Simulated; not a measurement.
## ZrS: do energies and stresses tell the same story?

Method: DFT r2SCAN, scalar-relativistic, plane waves, PAW.

Plane waves to 500 eV, a k mesh through Γ of 14×14×14 on the computed 2-atom cell and Gaussian smearing (0.10 eV); no spin polarisation.

Relaxed cell: Fm-3m, a = 5.225 Å, b = 5.225 Å, c = 5.225 Å, α = 90.00°, β = 90.00°, γ = 90.00°, 2 atoms in the primitive cell. Whether it is the stable form of this composition wasn't checked.

Energies at zero smearing and pressures from the stress tensor, at volumes with shape and atoms relaxed:
| V (Å³/atom) | E − E(first) (meV/atom) | P (GPa) |
| --- | --- | --- |
| 16.760 | 0.00 | 9.89 |
| 17.295 | -23.74 | 4.52 |
| 17.830 | -30.96 | -0.04 |
| 18.365 | -24.14 | -3.91 |
| 18.900 | -5.40 | -7.19 |

Q: Check P = −dE/dV between neighbouring volumes, and get the bulk modulus from the pressures alone.

A: With 1 eV/Å³ = 160.2 GPa:
| middle V (Å³/atom) | −ΔE/ΔV (GPa) | mean P (GPa) |
| --- | --- | --- |
| 17.028 | 7.111 | 7.206 |
| 17.563 | 2.162 | 2.244 |
| 18.097 | -2.044 | -1.971 |
| 18.632 | -5.611 | -5.548 |

The two differ by 0.10 GPa at most. The mean of two end pressures misses the average over a step by about ΔV² P″/12, up to 0.07 GPa here; with that taken off 0.02 GPa remains. Around V = 17.830 Å³/atom, the two neighbours give B = −V ΔP/ΔV = 17.830 × 8.43 / 1.070 = 140.5 GPa, against B0 = 140.0 GPa from the Birch–Murnaghan fit of the energies.

Wall times with 2 atoms in the input, where recorded: r2SCAN single point (5 runs), 7.7 to 25 s each; r2SCAN cell relaxation, 30 s. They ran on one thread of Arm Neoverse V2. Launch command: `dft run input.yaml --threads 1 --pin off --max-ram 2560MiB --backend cpu --events-out ev --progress --plain --runs-dir out`. Each time covers all that its run computed. The hosts were shared, so the times are rough. The program was a development build.
